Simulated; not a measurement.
# GdSe: a sweep of LAPW's basis error target

One table from this session's results is given with a row withheld; the runs are named, their logs left out.

Method: DFT, r2SCAN, all-electron LAPW, scalar-relativistic.

**The structure to begin with**

It takes space group Fm-3m (No. 225, cubic). Conventional cell: a = 5.823 Å, b = 5.823 Å, c = 5.823 Å, α = 90.00°, β = 90.00°, γ = 90.00°. Gd (site symmetry m-3m) has 6 Se at 2.91 Å as nearest neighbours. Se (site symmetry m-3m) is surrounded by 6 Gd at 2.91 Å.

As a file:

```cif
data_structure
_symmetry_space_group_name_H-M 'P 1'
_symmetry_Int_Tables_number 1
_cell_length_a 4.1176
_cell_length_b 4.1176
_cell_length_c 4.1176
_cell_angle_alpha 60.000
_cell_angle_beta 60.000
_cell_angle_gamma 60.000
_cell_volume 49.36
loop_
_atom_site_label
_atom_site_type_symbol
_atom_site_fract_x
_atom_site_fract_y
_atom_site_fract_z
_atom_site_occupancy
Gd1 Gd 0.00000 0.00000 0.00000 1
Se1 Se 0.50000 0.50000 0.50000 1
```

Structure from a Materials Project entry, not relaxed further.

Atoms are numbered in the order of the input: Gd1, Se2.

The first run:

Contents of input.yaml:

```yaml
crystal:
  lattice:
    - [0.0, 2.9115606761, 2.9115606761]
    - [2.9115606761, 0.0, 2.9115606761]
    - [2.9115606761, 2.9115606761, 0.0]
  atoms:
    - { symbol: Gd, position: [0.0, 0.0, 0.0], spin: 7.0 }
    - { symbol: Se, position: [0.5, 0.5, 0.5] }
magnetization:
  spin_polarized: true
kpoints:
  mp_grid: { grid: [12, 12, 12] }
scf:
  occupations: { method: fermi_dirac, width: 0.05 }
hamiltonian:
  xc: r2scan
  pseudopotentials: { kind: all_electron, lapw: { basis_error: 0.03 } }
output:
  forces: true
  stress: true
  eigenvalues: true
```

Command:

```
> dft run input.yaml --threads 1 --pin off --max-ram 3072MiB --backend cpu --events-out ev --progress --plain --runs-dir out
```

Steps of the session up to this table: With basis error target 0.03 eV/atom; With basis error target 0.01 eV/atom; With basis error target 0.003 eV/atom; With basis error target 0.0001 eV/atom.

One table of the session follows, with a row left open; its other results are not shown here.

| basis error target (eV/atom) | pressure (GPa) |
| --- | --- |
| 0.03 | 0.08 |
| 0.01 | 0.01 |
| 0.003 | ? |
| 0.0001 | -0.02 |

Estimate the missing values for basis error target (eV/atom) = 0.003.

Worked estimate for «pressure (GPa)». A straight line through the neighbours (0.01, 0.01) and (0.0001, -0.02) gives 0.01 + (-0.02 − 0.01) × (0.003 − 0.01) / (0.0001 − 0.01) = -0.01; a parabola fitted to 3 rows on both sides gives -0.01.

As computed: pressure (GPa): -0.01. In «pressure (GPa)» the line misses by 0.00 and the parabola by 0.00.

Energies are those extrapolated to zero smearing.

Limits of these values: No U acts on the open f shell, so these are results of the method and may differ from the real material's. Other magnetic orders may lie lower; this is the state that the run reached. Spin-orbit coupling is left out, though the cell holds Gd; in elements this heavy it can shift bands and gaps by tenths of an eV. Warnings in the runs' records: stability check not made, basis target unmet.

Timing: 4 timed runs behind this (inputs of 2 atoms) took 20 to 72 s of wall time each, on one thread of AMD EPYC 9R45 (Zen 5). The hosts were shared, so the times are rough. The program was a development build.
